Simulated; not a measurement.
# Li6WO6, one structure, two calculations

Cell: a Materials Project structure (computed, not necessarily an observed phase) whose atoms were relaxed with PBE, the cell held.

Space group R-3:H (No. 148); a = 5.6775, c = 13.5450 Å, γ = 120.00°.

| site | Wyckoff | site symmetry | x | y | z |
| --- | --- | --- | --- | --- | --- |
| Li | 18f | 1 | 0.3529 | 0.0713 | 0.5616 |
| W | 3a | -3. | 0.0000 | 0.0000 | 0.0000 |
| O | 18f | 1 | 0.3797 | 0.0632 | 0.4155 |

One atom of each set is listed; the run and its k-mesh use a cell of 13 atoms with edges of 5.58, 5.58, 5.58 Å.

First run. Level of theory: DFT, PBE, plane waves and PAW, scalar-relativistic, 420 eV cutoff, Γ-centred 5×5×5 k-points, Fermi–Dirac smearing 0.02 eV.

```json
{"site": "Li", "V_zz (10²¹ V/m²)": "-0.19", "η": "0.52"}
{"site": "W", "V_zz (10²¹ V/m²)": "1.68", "η": "0.00"}
{"site": "O", "V_zz (10²¹ V/m²)": "-1.12", "η": "0.62"}
```

Second run. The same atoms and settings, except that the functional is r2SCAN and the cutoff is 500 eV.

Question: What does the second run give?

Answer: 

```
site   V_zz     η  change of V_zz
  Li  -0.19  0.48            0.00
   W   1.47  0.00           -0.21
   O  -1.22  0.79           -0.10
```

The largest change of V_zz is on W, from 1.68 to 1.47. In per cent, |V_zz| changes by -12 on W, +8 on O (all sites that start above 0.5). Where |V_zz| stays above 0.1, η moves most on O, from 0.62 to 0.79.

Without spin–orbit coupling the gradients at and beside W can be off by some per cent, at some sites by more. With these PAW files V_zz is typically within 2 to 3 % of all-electron values, but misses above 10 % occur on Li.
For the second run: The largest force is 0.4 eV/Å, so the atoms aren't at the calculated equilibrium and relaxing them would move these values.

Of two timed runs behind this (inputs of 13 atoms), the shorter needed 21 s of wall time and the longer 24 s, on one thread of Arm Neoverse V2. Launch command: `dft run input.yaml --threads 1 --pin off --max-ram 2560MiB --backend cpu --events-out ev --progress --plain --runs-dir out`. The hosts were shared, so the times are rough. The program was a development build.
